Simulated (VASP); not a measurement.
# HgSe (Fm-3m) in VASP: single point with PBE+D3(BJ)

Aim: the single point of HgSe with PBE+D3(BJ).

Program: VASP 6.6.1. These are calculated values, not measurements. Logs are shortened: lines on timing, memory, paths and dates and some standing lists are left out, and cuts for length are marked.

**1. The crystal as given**

It takes space group Fm-3m (No. 225, cubic). The conventional cell has a = 5.809 Å, b = 5.809 Å, c = 5.809 Å, α = 90.00°, β = 90.00°, γ = 90.00°. Hg (site symmetry m-3m) is surrounded by 6 Se at 2.90 Å. Se (site symmetry m-3m) has 6 Hg at 2.90 Å as nearest neighbours.

Measurements of this composition are mostly on another form, of space group No. 216.

**2. Single point, PBE+D3(BJ)**

INCAR reads:

```
SYSTEM = HgSe
PREC = Accurate
ENCUT = 520
EDIFF = 1E-7
ISMEAR = 0
SIGMA = 0.1
LREAL = .False.
LASPH = .True.
NELM = 100
ALGO = Normal
ISIF = 2
LWAVE = .False.
LCHARG = .False.
GGA = PE
IVDW = 12
NBANDS = 16
```

KPOINTS reads:

```
regular mesh
0
Gamma
  6 6 6
  0 0 0
```

POSCAR reads:

```
HgSe
1.0
    0.0000000000      2.9046120000      2.9046120000
    2.9046120000      0.0000000000      2.9046120000
    2.9046120000      2.9046120000      0.0000000000
Hg Se
1 1
Direct
    0.0000000000      0.0000000000      0.0000000000
    0.5000000000      0.5000000000      0.5000000000
```

Potentials or basis: VASP PAW PBE potentials, release 64 (Hg, Se).

Started as:

```sh
$ cat potpaw_PBE.64/Hg/POTCAR potpaw_PBE.64/Se/POTCAR > POTCAR
$ mpirun -np 1 vasp_std > vasp.out
```

OUTCAR:

```text
SYSTEM = HgSe
   PREC = Accurate
   ENCUT = 520
   EDIFF = 1E-7
   ISMEAR = 0
   LREAL = .False.
   LASPH = .True.
   NELM = 100
   ISIF = 2
   GGA = PE
   IVDW = 12
 IVDW          = 12

 ion  position               nearest neighbor table
   1  0.000  0.000  0.000-   2 2.90   2 2.90   2 2.90   2 2.90   2 2.90   2 2.90
   2  0.500  0.500  0.500-   1 2.90   1 2.90   1 2.90   1 2.90   1 2.90   1 2.90

  LATTYP: Found a face centered cubic cell.
 ALAT       =     5.8092240000

  Lattice vectors:

 A1 = (   0.0000000000,   2.9046120000,   2.9046120000)
 A2 = (   2.9046120000,   0.0000000000,   2.9046120000)
 A3 = (   2.9046120000,   2.9046120000,   0.0000000000)

Analysis of symmetry for initial positions (statically):
=====================================================================
 Subroutine PRICEL returns:
 Original cell was already a primitive cell.

 Routine SETGRP: Setting up the symmetry group for a
 face centered cubic supercell.

 Subroutine GETGRP returns: Found 48 space group operations
 (whereof 48 operations were pure point group operations)
 out of a pool of 48 trial point group operations.

The static configuration has the point symmetry O_h .

Analysis of symmetry for dynamics (positions and initial velocities):
=====================================================================
 Subroutine PRICEL returns:
 Original cell was already a primitive cell.

 Routine SETGRP: Setting up the symmetry group for a
 face centered cubic supercell.

 Subroutine GETGRP returns: Found 48 space group operations
 (whereof 48 operations were pure point group operations)
 out of a pool of 48 trial point group operations.

The dynamic configuration has the point symmetry O_h .

 Subroutine INISYM returns: Found 48 space group operations
 (whereof 48 operations are pure point group operations),
 and found     1 'primitive' translations

----------------------------------------------------------------------------------------

                                     Primitive cell

  volume of cell :      49.0111

  direct lattice vectors                    reciprocal lattice vectors
     0.000000000  2.904612000  2.904612000    -0.172140031  0.172140031  0.172140031
     2.904612000  0.000000000  2.904612000     0.172140031 -0.172140031  0.172140031
     2.904612000  2.904612000  0.000000000     0.172140031  0.172140031 -0.172140031

  length of vectors
     4.107741684  4.107741684  4.107741684     0.298155280  0.298155280  0.298155280

  position of ions in fractional coordinates (direct lattice)
     0.000000000  0.000000000  0.000000000
     0.500000000  0.500000000  0.500000000

  ion indices of the primitive-cell ions
   primitive index   ion index
                 1           1
                 2           2

----------------------------------------------------------------------------------------

 KPOINTS: regular mesh

Automatic generation of k-mesh.
 Grid dimensions read from file:
 generate k-points for:    6    6    6

 Generating k-lattice:

  Cartesian coordinates                     Fractional coordinates (reciprocal lattice)
    -0.028690005  0.028690005  0.028690005     0.166666667  0.000000000  0.000000000
     0.028690005 -0.028690005  0.028690005     0.000000000  0.166666667  0.000000000
     0.028690005  0.028690005 -0.028690005     0.000000000  0.000000000  0.166666667

  Length of vectors
     0.049692547  0.049692547  0.049692547

  Shift w.r.t. Gamma in fractional coordinates (k-lattice)
     0.000000000  0.000000000  0.000000000

 Subroutine IBZKPT returns following result:
 ===========================================

 Found     16 irreducible k-points:

 Following reciprocal coordinates:
            Coordinates               Weight
  0.000000  0.000000  0.000000      1.000000
  0.166667  0.000000  0.000000      8.000000
  0.333333  0.000000  0.000000      8.000000
  0.500000  0.000000  0.000000      4.000000
  0.166667  0.166667  0.000000      6.000000
  0.333333  0.166667  0.000000     24.000000
[... 8 lines left out ...]
 -0.333333  0.333333  0.166667     24.000000
 -0.333333  0.500000  0.166667     12.000000
   k-points           NKPTS =     16   k-points in BZ     NKDIM =     16   number of bands    NBANDS=     16
   number of dos      NEDOS =    301   number of ions     NIONS =      2
   total plane-waves  NPLWV =  32768
   dimension x,y,z NGX =    32 NGY =   32 NGZ =   32
   dimension x,y,z NGXF=    64 NGYF=   64 NGZF=   64
   ions per type =               1   1
   NGX,Y,Z   is equivalent  to a cutoff of  12.95, 12.95, 12.95 a.u.
   NGXF,Y,Z  is equivalent  to a cutoff of  25.90, 25.90, 25.90 a.u.
 SYSTEM =  HgSe
   PREC   = accura    normal or accurate (medium, high low for compatibility)
   ISTART =      0    job   : 0-new  1-cont  2-samecut
   ICHARG =      2    charge: 1-file 2-atom 10-const
   ISPIN  =      1    spin polarized calculation?
   LNONCOLLINEAR =      F non collinear calculations
   LSORBIT =      F    spin-orbit coupling
   LASPH  =      T    aspherical Exc in radial PAW
   ENCUT  =  520.0 eV  38.22 Ry    6.18 a.u.   7.64  7.64  7.64*2*pi/ulx,y,z
   NELM   =    100;   NELMIN=  2; NELMDL= -5     # of ELM steps
   EDIFF  = 0.1E-06   stopping-criterion for ELM
   LREAL  =      F    real-space projection
   EDIFFG = 0.1E-05   stopping-criterion for IOM
   NSW    =      0    number of steps for IOM
   IBRION =     -1    ionic relax: 0-MD 1-quasi-New 2-CG
   NFREE  =      0    steps in history (QN), initial steepest desc. (CG)
   ISIF   =      2    stress and relaxation
   ISYM   =      2    0-nonsym 1-usesym 2-fastsym
   POTIM  = 0.5000    time-step for ionic-motion
   TEBEG  =    0.0;   TEEND  =   0.0 temperature during run
   PSTRESS=    0.0 pullay stress
   NELECT =      18.0000    total number of electrons
   NUPDOWN=      -1.0000    fix difference up-down
   EMIN   =  10.00;   EMAX   =-10.00  energy-range for DOS
   EFERMI =   0.00;   METHOD = LEGACY
   ISMEAR =     0;   SIGMA  =   0.10  broadening in eV -4-tet -1-fermi 0-gaus
   EFERMI_NEDOS =   21; number of points for ismear=-14 and -15
   IALGO  =     38    algorithm
   IMIX   =      4    mixing-type and parameters
     AMIX     =   0.40;   BMIX     =  1.00
     AMIX_MAG =   1.60;   BMIX_MAG =  1.00
  volume/ion in A,a.u.               =      24.51       165.37
  Fermi-wavevector in a.u.,A,eV,Ry     =   1.172378  2.215473 18.700792  1.374469
  Thomas-Fermi vector in A             =   2.308807
   LORBIT       =      0    0 simple, 1 ext, 2 COOP (PROOUT), +10 PAW based schemes
   GGA     = PE    functional components
   LHFCALC =     F    Hartree Fock is set to
   AEXX    =    0.0000 exact exchange contribution
   IVDW    =    12    specifies the selected vdW correction
   LEPSILON=     F    determine dielectric tensor
   LRPA    =     F    only Hartree local field effects (RPA)
 non-spin polarized calculation
 Gauss-broadening in eV      SIGMA  =   0.10
  energy-cutoff  :      520.00
  volume of cell :       49.01
 maximum number of plane-waves:      1363
 NGX is ok and might be reduce to    32
   NGX = 15   NGY = 15   NGZ = 15

 number of electron      18.0000003 magnetization

 Free energy of the ion-electron system (eV)
  ---------------------------------------------------
  ext. energy  EPLUGINS =         0.00000000
  ---------------------------------------------------
  free energy    TOTEN  =        -3.75752103 eV

  energy without entropy =       -3.74618827  energy(sigma->0) =       -3.75185465

 E-fermi :   2.4852     XC(G=0): -10.0316

 val. band max:        2.4702133879   @ k =  -0.1667   0.1667   0.0000
 cond. band min:       2.5369160682   @ k =  -0.3333   0.1667   0.0000
 fundamental gap:      0.0667026803
 Fermi energy:         2.4852319895

 k-point     1 :       0.0000    0.0000    0.0000
  band No.  band energies     occupation
      1     -10.7647      2.00000
      2      -3.7388      2.00000
      3      -3.7388      2.00000
      4      -3.7136      2.00000
      5      -3.7136      2.00000
      6      -3.7136      2.00000
[... 8 lines left out ...]
     15      12.1739      0.00000
     16      12.1739      0.00000

 k-point     2 :       0.1667    0.0000    0.0000
  band No.  band energies     occupation
      1     -10.5706      2.00000
      2      -3.8625      2.00000
      3      -3.8625      2.00000
      4      -3.7690      2.00000
      5      -3.6578      2.00000
      6      -3.6578      2.00000
[... 8 lines left out ...]
     15      12.4964      0.00000
     16      12.4964      0.00000

 k-point     3 :       0.3333    0.0000    0.0000
  band No.  band energies     occupation
      1     -10.1192      2.00000
      2      -4.0916      2.00000
      3      -4.0916      2.00000
      4      -4.0711      2.00000
      5      -3.5372      2.00000
      6      -3.5372      2.00000
[... 8 lines left out ...]
     15      13.7548      0.00000
     16      13.7548      0.00000

 k-point     4 :       0.5000    0.0000    0.0000
  band No.  band energies     occupation
      1      -9.8471      2.00000
      2      -4.3971      2.00000
      3      -4.1966      2.00000
      4      -4.1966      2.00000
      5      -3.4749      2.00000
      6      -3.4749      2.00000
[... 8 lines left out ...]
     15      14.9797      0.00000
     16      14.9797      0.00000

 k-point     5 :       0.1667    0.1667    0.0000
  band No.  band energies     occupation
      1     -10.5222      2.00000
      2      -4.0066      2.00000
      3      -3.7607      2.00000
      4      -3.7065      2.00000
      5      -3.6631      2.00000
      6      -3.6631      2.00000
[... 8 lines left out ...]
     15      14.4710      0.00000
     16      14.4710      0.00000

 k-point     6 :       0.3333    0.1667    0.0000
  band No.  band energies     occupation
      1     -10.1965      2.00000
      2      -4.1475      2.00000
      3      -3.8596      2.00000
      4      -3.8380      2.00000
      5      -3.5909      2.00000
      6      -3.5232      2.00000
[... 8 lines left out ...]
     15      14.4357      0.00000
     16      14.9367      0.00000

 k-point     7 :       0.5000    0.1667    0.0000
  band No.  band energies     occupation
      1      -9.8799      2.00000
      2      -4.1545      2.00000
      3      -4.0715      2.00000
      4      -4.0258      2.00000
      5      -3.4985      2.00000
      6      -3.4592      2.00000
[... 8 lines left out ...]
     15      15.2606      0.00000
     16      15.5932      0.00000

 k-point     8 :      -0.3333    0.1667    0.0000
  band No.  band energies     occupation
      1      -9.9421      2.00000
      2      -4.2366      2.00000
      3      -4.1478      2.00000
      4      -3.8766      2.00000
      5      -3.5217      2.00000
      6      -3.4645      2.00000
[... 8 lines left out ...]
     15      13.8911      0.00000
     16      15.3571      0.00000

 k-point     9 :      -0.1667    0.1667    0.0000
  band No.  band energies     occupation
      1     -10.3049      2.00000
      2      -4.0469      2.00000
      3      -4.0237      2.00000
      4      -3.7839      2.00000
      5      -3.6236      2.00000
      6      -3.5448      2.00000
[... 8 lines left out ...]
     15      13.7083      0.00000
     16      14.3614      0.00000

 k-point    10 :       0.3333    0.3333    0.0000
  band No.  band energies     occupation
      1     -10.1063      2.00000
      2      -3.9308      2.00000
      3      -3.8541      2.00000
      4      -3.6416      2.00000
      5      -3.5056      2.00000
      6      -3.5056      2.00000
[... 8 lines left out ...]
     15      16.1263      0.00000
     16      17.0715      0.00000

 k-point    11 :       0.5000    0.3333    0.0000
  band No.  band energies     occupation
      1      -9.9378      2.00000
      2      -3.8822      2.00000
      3      -3.7783      2.00000
      4      -3.6227      2.00000
      5      -3.4215      2.00000
      6      -3.3409      2.00000
[... 8 lines left out ...]
     15      16.0372      0.00000
     16      16.9582      0.00000

 k-point    12 :      -0.3333    0.3333    0.0000
  band No.  band energies     occupation
      1      -9.8509      2.00000
      2      -4.0280      2.00000
      3      -4.0133      2.00000
      4      -3.6874      2.00000
      5      -3.4604      2.00000
      6      -3.3631      2.00000
[... 8 lines left out ...]
     15      14.1254      0.00000
     16      16.7856      0.00000

 k-point    13 :       0.5000    0.5000    0.0000
  band No.  band energies     occupation
      1      -9.9635      2.00000
      2      -3.9005      2.00000
      3      -3.6087      2.00000
      4      -3.3878      2.00000
      5      -3.3878      2.00000
      6      -2.9724      2.00000
[... 8 lines left out ...]
     15      17.0020      0.00000
     16      17.0020      0.00000

 k-point    14 :       0.5000    0.3333    0.1667
  band No.  band energies     occupation
      1      -9.9697      2.00000
      2      -4.0333      2.00000
      3      -3.9796      2.00000
      4      -3.8193      2.00000
      5      -3.4960      2.00000
      6      -3.4268      2.00000
[... 8 lines left out ...]
     15      15.6209      0.00000
     16      16.2847      0.00000

 k-point    15 :      -0.3333    0.3333    0.1667
  band No.  band energies     occupation
      1      -9.8509      2.00000
      2      -4.0983      2.00000
      3      -3.8459      2.00000
      4      -3.8016      2.00000
      5      -3.4364      2.00000
      6      -3.3557      2.00000
[... 8 lines left out ...]
     15      14.0852      0.00000
     16      16.5447      0.00000

 k-point    16 :      -0.3333    0.5000    0.1667
  band No.  band energies     occupation
      1      -9.8810      2.00000
      2      -3.9149      2.00000
      3      -3.8389      2.00000
      4      -3.6100      2.00000
      5      -3.3877      2.00000
      6      -3.0947      2.00000
[... 8 lines left out ...]
     15      15.3620      0.00000
     16      16.9681      0.00000

------------------------ aborting loop because EDIFF is reached ----------------------------------------

 Edisp (eV)   -0.78703

 E8    (eV) :    -0.3436

  FORCE on cell =-STRESS in cart. coord.  units (eV):
  Direction    XX          YY          ZZ          XY          YZ          ZX
  --------------------------------------------------------------------------------------
  -------------------------------------------------------------------------------------
  Total      -0.92549    -0.92549    -0.92549    -0.00000     0.00000     0.00000
  in kB     -30.25438   -30.25438   -30.25438    -0.00000     0.00000     0.00000
  external pressure =      -30.25 kB  Pullay stress =        0.00 kB

 VOLUME and BASIS-vectors are now :
 -----------------------------------------------------------------------------
  energy-cutoff  :      520.00
  volume of cell :       49.01
      direct lattice vectors                 reciprocal lattice vectors
     0.000000000  2.904612000  2.904612000    -0.172140031  0.172140031  0.172140031
     2.904612000  0.000000000  2.904612000     0.172140031 -0.172140031  0.172140031
     2.904612000  2.904612000  0.000000000     0.172140031  0.172140031 -0.172140031

 POSITION                                       TOTAL-FORCE (eV/Angst)
 -----------------------------------------------------------------------------------
      0.00000      0.00000      0.00000         0.000000      0.000000     -0.000000
      2.90461      2.90461      2.90461        -0.000000      0.000000      0.000000
 -----------------------------------------------------------------------------------
    total drift:                                0.000000     -0.000000     -0.000000

  FREE ENERGIE OF THE ION-ELECTRON SYSTEM (eV)
  ---------------------------------------------------
  free  energy   TOTEN  =        -4.5445498493 eV

  energy  without entropy=       -4.5332170850  energy(sigma->0) =       -4.53888347
```

Wall time 9.4 s (1 thread of AMD EPYC 9R45 (Zen 5), shared host); peak memory 0.15 GiB.

What came out:

- Free energy: -4.5445 eV
- Pressure: -3.0 GPa
- Band gap on the k mesh: none (metal or under the smearing width)
- Dispersion energy per atom: -0.394 eV

Levels at points of the mesh, in eV from the Fermi level:
```csv
k point,band 6,band 7,band 8,band 9,band 10,band 11,band 12,band 13
"(0.00, 0.00, 0.00)",-6.20,-1.36,-0.95,-0.95,-0.95,9.22,9.22,9.22
"(0.50, 0.00, 0.00)",-5.96,-4.97,0.18,0.18,2.93,4.34,5.22,5.22
"(0.50, 0.50, 0.00)",-5.46,-4.12,-2.25,-2.25,-2.03,6.23,9.22,10.00
```

Caveat: pairwise dispersion overbinds metals, which lowers pressure and volume. The run has no spin-orbit coupling, so splittings on Hg are missing.
